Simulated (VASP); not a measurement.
# SiS2 (P2_1/c) in VASP: electric field gradients with PBE

Aim: the electric field gradients of SiS2 with PBE.

All numbers are computed with VASP 6.6.1; they aren't measurements. Logs are shortened: lines on timing, memory, paths and dates and some standing lists are left out, and cuts for length are marked.

### 1 The crystal as given

Symmetry: P2_1/c, No. 14, monoclinic system. Conventional cell: a = 6.424 Å, b = 7.947 Å, c = 5.880 Å, α = 90.00°, β = 104.07°, γ = 90.00°. Around Si (site symmetry 1) lie 4 S at 2.13 to 2.14 Å. S (site symmetry 1) has 2 Si at 2.13 to 2.14 Å as nearest neighbours. S (site symmetry 1) is surrounded by 2 Si at 2.13 to 2.14 Å.

The cell comes from a database or a generator and needn't be the stable form of this composition.

### 2 Electric field gradients, PBE

Input file INCAR:

```
SYSTEM = SiS2
  PREC = Accurate
  ENCUT = 520
  EDIFF = 1E-8
  ISMEAR = -1
  SIGMA = 0.02
  LREAL = .FALSE.
  LASPH = .TRUE.
  NELM = 100
  ALGO = Fast
  ISIF = 2
  LWAVE = .FALSE.
  LCHARG = .FALSE.
  GGA = PE
  LEFG = .TRUE.
  NBANDS = 44
```

Input file KPOINTS:

```
Automatic mesh
0
G
  5 4 5
  0 0 0
```

Input file POSCAR:

```
SiS2
1.0
    6.4239786121      0.0000000000      0.0000000000
    0.0000000000      7.9468562100      0.0000000000
   -1.4298059042      0.0000000000      5.7030704257
Si S
4 8
Direct
    0.1165934100      0.3645309400      0.6125687800
    0.8834065900      0.8645309400      0.8874312200
    0.8834065900      0.6354690600      0.3874312200
    0.1165934100      0.1354690600      0.1125687800
    0.2213822600      0.6032223500      0.5143794100
    0.7786177400      0.1032223500      0.9856205900
    0.7786177400      0.3967776500      0.4856205900
    0.2213822600      0.8967776500      0.0143794100
    0.2422652300      0.1464350100      0.4841640800
    0.7577347700      0.6464350100      0.0158359200
    0.7577347700      0.8535649900      0.5158359200
    0.2422652300      0.3535649900      0.9841640800
```

Potentials or basis: VASP PAW PBE potentials, release 64 (Si, S).

Run with:

```console
cat potpaw_PBE.64/Si/POTCAR potpaw_PBE.64/S/POTCAR > POTCAR
mpirun -np 1 vasp_std > vasp.out
```

OUTCAR:

```text
SYSTEM = SiS2
   PREC = Accurate
   ENCUT = 520
   EDIFF = 1E-8
   ISMEAR = -1
   LREAL = .FALSE.
   LASPH = .TRUE.
   NELM = 100
   ISIF = 2
   GGA = PE

 ion  position               nearest neighbor table
   1  0.117  0.365  0.613-   9 2.13   7 2.13   5 2.14  12 2.14   3 2.77
   2  0.883  0.865  0.887-  10 2.13   8 2.13   6 2.14  11 2.14   4 2.77
   3  0.883  0.635  0.387-  11 2.13   5 2.13   7 2.14  10 2.14   1 2.77
   4  0.117  0.135  0.113-  12 2.13   6 2.13   8 2.14   9 2.14   2 2.77
   5  0.221  0.603  0.514-   3 2.13   1 2.14
   6  0.779  0.103  0.986-   4 2.13   2 2.14
   7  0.779  0.397  0.486-   1 2.13   3 2.14
   8  0.221  0.897  0.014-   2 2.13   4 2.14
   9  0.242  0.146  0.484-   1 2.13   4 2.14
  10  0.758  0.646  0.016-   2 2.13   3 2.14
  11  0.758  0.854  0.516-   3 2.13   2 2.14
  12  0.242  0.354  0.984-   4 2.13   1 2.14

  LATTYP: Found a simple monoclinic cell.
 ALAT       =     5.8795711752
 B/A-ratio  =     1.3516047299
 C/A-ratio  =     1.0925930515
 COS(beta)  =    -0.2431820045

  Lattice vectors:

 A1 = (  -1.4298059042,   0.0000000000,   5.7030704257)
 A2 = (   0.0000000000,  -7.9468562100,   0.0000000000)
 A3 = (   6.4239786121,   0.0000000000,   0.0000000000)

Analysis of symmetry for initial positions (statically):
=====================================================================
 Subroutine PRICEL returns:
 Original cell was already a primitive cell.

 Routine SETGRP: Setting up the symmetry group for a
 simple monoclinic supercell.

 Subroutine GETGRP returns: Found  4 space group operations
 (whereof  2 operations were pure point group operations)
 out of a pool of  4 trial point group operations.

The static configuration has the point symmetry S_2 .
 The point group associated with its full space group is C_2h.

Analysis of symmetry for dynamics (positions and initial velocities):
=====================================================================
 Subroutine PRICEL returns:
 Original cell was already a primitive cell.

 Routine SETGRP: Setting up the symmetry group for a
 simple monoclinic supercell.

 Subroutine GETGRP returns: Found  4 space group operations
 (whereof  2 operations were pure point group operations)
 out of a pool of  4 trial point group operations.

The dynamic configuration has the point symmetry S_2 .
 The point group associated with its full space group is C_2h.

 Subroutine INISYM returns: Found  4 space group operations
 (whereof  2 operations are pure point group operations),
 and found     1 'primitive' translations

----------------------------------------------------------------------------------------

                                     Primitive cell

  volume of cell :     291.1442

  direct lattice vectors                    reciprocal lattice vectors
     6.423978612  0.000000000  0.000000000     0.155666770  0.000000000  0.039026919
     0.000000000  7.946856210  0.000000000     0.000000000  0.125835925  0.000000000
    -1.429805904  0.000000000  5.703070426     0.000000000  0.000000000  0.175344144

  length of vectors
     6.423978612  7.946856210  5.879571175     0.160484403  0.125835925  0.175344144

  position of ions in fractional coordinates (direct lattice)
     0.116593410  0.364530940  0.612568780
     0.883406590  0.864530940  0.887431220
     0.883406590  0.635469060  0.387431220
     0.116593410  0.135469060  0.112568780
     0.221382260  0.603222350  0.514379410
     0.778617740  0.103222350  0.985620590
     0.778617740  0.396777650  0.485620590
     0.221382260  0.896777650  0.014379410
     0.242265230  0.146435010  0.484164080
     0.757734770  0.646435010  0.015835920
     0.757734770  0.853564990  0.515835920
     0.242265230  0.353564990  0.984164080

[... 106 lines left out ...]
     AMIX_MAG =   1.60;   BMIX_MAG =  1.00
  volume/ion in A,a.u.               =      24.26       163.73
  Fermi-wavevector in a.u.,A,eV,Ry     =   0.988019  1.867086 13.281764  0.976182
  Thomas-Fermi vector in A             =   2.119516
   LORBIT       =      0    0 simple, 1 ext, 2 COOP (PROOUT), +10 PAW based schemes
   GGA     = PE    functional components
   LHFCALC =     F    Hartree Fock is set to
   AEXX    =    0.0000 exact exchange contribution
   IVDW    =     0    specifies the selected vdW correction
   LEPSILON=     F    determine dielectric tensor
   LRPA    =     F    only Hartree local field effects (RPA)
 non-spin polarized calculation
 RMM-DIIS sequential band-by-band and
  energy-cutoff  :      520.00
  volume of cell :      291.14
 maximum number of plane-waves:      7870
   NGX = 23   NGY = 29   NGZ = 21

 number of electron      63.9999997 magnetization

 Free energy of the ion-electron system (eV)
  ---------------------------------------------------
  ext. energy  EPLUGINS =         0.00000000
  ---------------------------------------------------
  free energy    TOTEN  =       -62.56495524 eV

  energy without entropy =      -62.56495524  energy(sigma->0) =      -62.56495524

 E-fermi :   2.3943     XC(G=0):  -8.3304

 val. band max:        1.8906222619   @ k =   0.4000   0.5000   0.4000
 cond. band min:       5.1725629497   @ k =   0.0000   0.0000   0.0000
 fundamental gap:      3.2819406879
 Fermi energy:         2.3942874164

 k-point     1 :       0.0000    0.0000    0.0000
  band No.  band energies     occupation
      1     -12.2957      2.00000
      2     -11.4336      2.00000
      3     -11.1573      2.00000
      4     -10.0461      2.00000
      5      -9.8332      2.00000
      6      -9.7850      2.00000
[... 1117 lines left out ...]
     43       8.1765      0.00000
     44       8.2078      0.00000

 [... further k-points ...]

------------------------ aborting loop because EDIFF is reached ----------------------------------------

  FORCE on cell =-STRESS in cart. coord.  units (eV):
  Direction    XX          YY          ZZ          XY          YZ          ZX
  --------------------------------------------------------------------------------------
  -------------------------------------------------------------------------------------
  Total        3.4153492      3.5991919      2.9449659      0.0000000      0.0000000      0.3927778
  in kB       18.7947920     19.8064848     16.2062552      0.0000000      0.0000000      2.1614707
  external PRESSURE =      18.2691773 kB  Pullay stress =       0.0000000 kB

 VOLUME and BASIS-vectors are now :
 -----------------------------------------------------------------------------
  energy-cutoff  :      520.00
  volume of cell :      291.14
      direct lattice vectors                 reciprocal lattice vectors
     6.423978612  0.000000000  0.000000000     0.155666770  0.000000000  0.039026919
     0.000000000  7.946856210  0.000000000     0.000000000  0.125835925  0.000000000
    -1.429805904  0.000000000  5.703070426     0.000000000  0.000000000  0.175344144

 POSITION                                       TOTAL-FORCE (eV/Angst)
 -----------------------------------------------------------------------------------
     -0.12686      2.89687      3.49352        -0.018184     -0.006959     -0.023376
      4.40613      6.87030      5.06108         0.018184     -0.006959      0.023376
      5.12103      5.04998      2.20955         0.018184      0.006959      0.023376
      0.58804      1.07655      0.64199        -0.018184      0.006959     -0.023376
      0.68669      4.79372      2.93354         0.247562      0.140537      0.024538
      3.59258      0.82029      5.62106        -0.247562      0.140537     -0.024538
      4.30748      3.15313      2.76953        -0.247562     -0.140537     -0.024538
      1.40160      7.12656      0.08201         0.247562     -0.140537      0.024538
      0.86405      1.16370      2.76122         0.125299     -0.157479      0.110638
      4.84503      5.13713      0.09031        -0.125299     -0.157479     -0.110638
      4.13013      6.78316      2.94185        -0.125299      0.157479     -0.110638
      0.14914      2.80973      5.61276         0.125299      0.157479      0.110638
 -----------------------------------------------------------------------------------
    total drift:                               -0.000000     -0.000000      0.000000

  FREE ENERGIE OF THE ION-ELECTRON SYSTEM (eV)
  ---------------------------------------------------
  free  energy   TOTEN  =       -62.5649552365 eV

  energy  without entropy=      -62.5649552365  energy(sigma->0) =      -62.56495524

 Electric field gradients (V/A^2)
---------------------------------------------------------------------
 ion       V_xx      V_yy      V_zz      V_xy      V_xz      V_yz
---------------------------------------------------------------------
   1       1.334    -3.310     1.977     4.239    -4.662    -0.704
   2       1.334    -3.310     1.977    -4.239    -4.662     0.704
   3       1.334    -3.310     1.977     4.239    -4.662    -0.704
   4       1.334    -3.310     1.977    -4.239    -4.662     0.704
   5      24.633    51.886   -76.519   -13.357    53.504   -77.140
   6      24.633    51.886   -76.519    13.357    53.504    77.140
   7      24.633    51.886   -76.519   -13.357    53.504   -77.140
   8      24.633    51.886   -76.519    13.357    53.504    77.140
   9     -82.832    -0.809    83.641   -77.622    -0.966    53.061
  10     -82.832    -0.809    83.641    77.622    -0.966   -53.061
  11     -82.832    -0.809    83.641   -77.622    -0.966    53.061
  12     -82.832    -0.809    83.641    77.622    -0.966   -53.061
---------------------------------------------------------------------

 Electric field gradients after diagonalization (V/A^2)
 (convention: |V_zz| > |V_xx| > |V_yy|)
----------------------------------------------------------------------
 ion       V_xx      V_yy      V_zz     asymmetry (V_yy - V_xx)/ V_zz
----------------------------------------------------------------------
   1      -6.311    -1.163     7.474       0.689
   2      -6.311    -1.163     7.474       0.689
   3      -6.311    -1.163     7.474       0.689
   4      -6.311    -1.163     7.474       0.689
   5     104.902    20.456  -125.358       0.674
   6     104.902    20.456  -125.358       0.674
   7     104.902    20.456  -125.358       0.674
   8     104.902    20.456  -125.358       0.674
   9     116.456    16.598  -133.054       0.751
  10     116.456    16.598  -133.054       0.751
  11     116.456    16.598  -133.054       0.751
  12     116.456    16.598  -133.054       0.751
----------------------------------------------------------------------

           NMR quadrupolar parameters

 Cq : quadrupolar parameter    Cq=e*Q*V_zz/h
 eta: asymmetry parameters     (V_yy - V_xx)/ V_zz
 Q  : nuclear electric quadrupole moment in mb (millibarn)
----------------------------------------------------------------------
 ion       Cq(MHz)       eta       Q (mb)
----------------------------------------------------------------------
   1       0.018       0.689       1.000
   2       0.018       0.689       1.000
   3       0.018       0.689       1.000
   4       0.018       0.689       1.000
   5      -0.303       0.674       1.000
   6      -0.303       0.674       1.000
   7      -0.303       0.674       1.000
   8      -0.303       0.674       1.000
   9      -0.322       0.751       1.000
  10      -0.322       0.751       1.000
  11      -0.322       0.751       1.000
  12      -0.322       0.751       1.000
----------------------------------------------------------------------
```

Wall time 7.5 min (1 thread of Intel Xeon 6975P-C (Granite Rapids), shared host); peak memory 0.57 GiB.

Results:

```
Free energy            : -62.5650 eV
Pressure               : 1.8 GPa
Largest force          : 0.286 eV/Å
Band gap on the k mesh : 3.28 eV, indirect (least direct gap 3.46 eV)
```

Forces on the atoms (eV/Å):
```
Si  -0.018 -0.007 -0.023
Si   0.018 -0.007  0.023
Si   0.018  0.007  0.023
Si  -0.018  0.007 -0.023
S    0.248  0.141  0.025
S   -0.248  0.141 -0.025
S   -0.248 -0.141 -0.025
S    0.248 -0.141  0.025
S    0.125 -0.157  0.111
S   -0.125 -0.157 -0.111
S   -0.125  0.157 -0.111
S    0.125  0.157  0.111
```

Electric field gradients, principal values (V/Å²):
| atom | Vxx | Vyy | Vzz |
| --- | --- | --- | --- |
| 1 Si | -1.163 | -6.311 | 7.474 |
| 2 Si | -1.163 | -6.311 | 7.474 |
| 3 Si | -1.163 | -6.311 | 7.474 |
| 4 Si | -1.163 | -6.311 | 7.474 |
| 5 S | 20.456 | 104.902 | -125.358 |
| 6 S | 20.456 | 104.902 | -125.358 |
| 7 S | 20.456 | 104.902 | -125.358 |
| 8 S | 20.456 | 104.902 | -125.358 |
| 9 S | 16.598 | 116.456 | -133.054 |
| 10 S | 16.598 | 116.456 | -133.054 |
| 11 S | 16.598 | 116.456 | -133.054 |
| 12 S | 16.598 | 116.456 | -133.054 |

Caveat: an odd mesh through Γ misses points on the zone boundary, where band edges often lie; this functional lacks dispersion, which binds the layers, so the pressure and a relaxed spacing across them are unreliable.
